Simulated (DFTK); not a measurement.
## AlPt under changes of volume

One of the cells (14.774 Å³/atom); the others are scaled copies at fixed shape and fractional positions:

```
Pt Al
1.0
     3.09155    0.00000    0.00000
     0.00000    3.09155    0.00000
     0.00000    0.00000    3.09155
Pt Al
1 1
Direct
  0.50000 0.50000 0.50000
  0.00000 0.00000 0.00000
```

Measurements of this composition are mostly on another form, of space group No. 198.

```yaml
Program: DFTK 0.8.2
Functional: PBE
Potentials_or_basis: dojo.nc.sr.pbe.v0_4_1.standard.upf (PBE)
Cutoff: 1143 eV
k_mesh: 9 × 9 × 9
Occupations: fermi-dirac, width 0.05 eV
Spin: no spin polarisation
```

```tsv
volume (Å³/atom)	energy over the lowest point (meV/atom)	pressure (GPa)
13.888	31.16	12.6
14.183	12.55	7.7
14.478	2.47	3.3
14.774	0.00	-0.6
15.069	?	?
15.365	14.63	-7.1
15.660	30.33	-9.9
```

Q: What does the run at 15.069 Å³/atom give?

A: Energy over the lowest point 4.30 meV/atom; pressure -4.0 GPa.

Worked out: A Birch-Murnaghan fit of order 3 (a polynomial in V^(-2/3)) to the other rows has its minimum at 14.73 Å³/atom with B0 = V·E''(V) = 186 GPa and B' = 4.8. It gives 4.28 meV/atom at 15.069 Å³/atom, against the run's 4.30, and -dE/dV = -4.0 GPa, against -4.0.

Energies are extrapolated to zero smearing.

Cost: 7 timed runs behind this (PBE single point; inputs of 2 atoms) needed 45 to 63 s of wall time each (median 55 s), on one thread of Intel Xeon Platinum 8259CL (Skylake/Cascade Lake). Launch command: `julia --threads=1 run.jl`. The hosts were shared with other jobs.
